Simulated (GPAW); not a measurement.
Runs of GPAW 26.7.0 on GaAs. The structure is cubic, space group F-43m (No. 216). The conventional cell has a = 5.654 Å, b = 5.654 Å, c = 5.654 Å, α = 90.00°, β = 90.00°, γ = 90.00°. Around As (site symmetry -43m) lie 4 Ga at 2.45 Å. Ga (site symmetry -43m) is surrounded by 4 As at 2.45 Å. 

| task | level | potentials or basis | cell | optimizer | fmax | max steps | target pressure | convergence | gap on the mesh (eV) | pressure (GPa) |
| --- | --- | --- | --- | --- | --- | --- | --- | --- | --- | --- |
| relaxation of cell and atoms | PBEsol | PAW data sets generated in the run's folder for this functional, pw | relaxed to 30 GPa | BFGS | 0.02 eV/Å | 60 | 30 GPa | density=1e-05 forces=0.0001 | (a) | 30.0 |
| relaxation of cell and atoms | PBEsol | PAW data sets generated in the run's folder for this functional, pw | relaxed to 5 GPa | BFGS | 0.02 eV/Å | 60 | 5 GPa | density=1e-05 forces=0.0001 | 0.85 | 5.0 |
| relaxation of cell and atoms | PBEsol | PAW data sets generated in the run's folder for this functional, pw | relaxed to 20 GPa | BFGS | 0.02 eV/Å | 60 | 20 GPa | density=1e-05 forces=0.0001 | 0.99 | 20.0 |
| relaxation of cell and atoms | PBEsol | PAW data sets generated in the run's folder for this functional, pw | relaxed to 2 GPa | BFGS | 0.02 eV/Å | 60 | 2 GPa | density=1e-05 forces=0.0001 | 0.58 | 2.0 |

Alike in all rows: no spin polarisation; k mesh 8 × 8 × 8; cutoff (eV) 600; smearing fermi-dirac 0.05 eV.

Question: Estimate the missing entries.

Answer: (a) 0.84.

Caveats: the real-space grid changes only in steps as the cell moves.

A k mesh can miss the band edges, and the runs leave out spin-orbit coupling on As, Ga.

Timing: 4 timed runs behind this (PBEsol cell relaxation; inputs of 2 atoms) took 32 to 51 s of wall time each, on one thread of Arm Neoverse V1. The hosts were shared with other jobs.
